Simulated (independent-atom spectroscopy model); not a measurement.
Electron backscattering and penetration of HoGeAu

Material: HoGeAu, density 11.901 g/cm³ (from a cell in the Crystallography Open Database). Monte Carlo simulation with 6000 electron tracks, free-atom Dirac elastic cross sections and the Joy-Luo stopping power; no straggling, secondaries or channelling.

Beam tilt 45° from the normal.

```
beam (keV)  backscatter coefficient  mean exit energy / beam energy  depth holding 99 % of tracks (nm)  median deposition depth (nm)  radius holding 90 % of exits (nm)
         2                     0.49                            0.74                                 29                           6.9                                 14
         3                     0.51                            0.74                                 49                            12                                 25
        30                     0.56                            0.80                               1500                           410                                820
```

Run: 0.74 s of CPU time on 1 thread of Intel(R) Xeon(R) Processor @ 2.60GHz (shared host), peak memory 0.87 GiB.
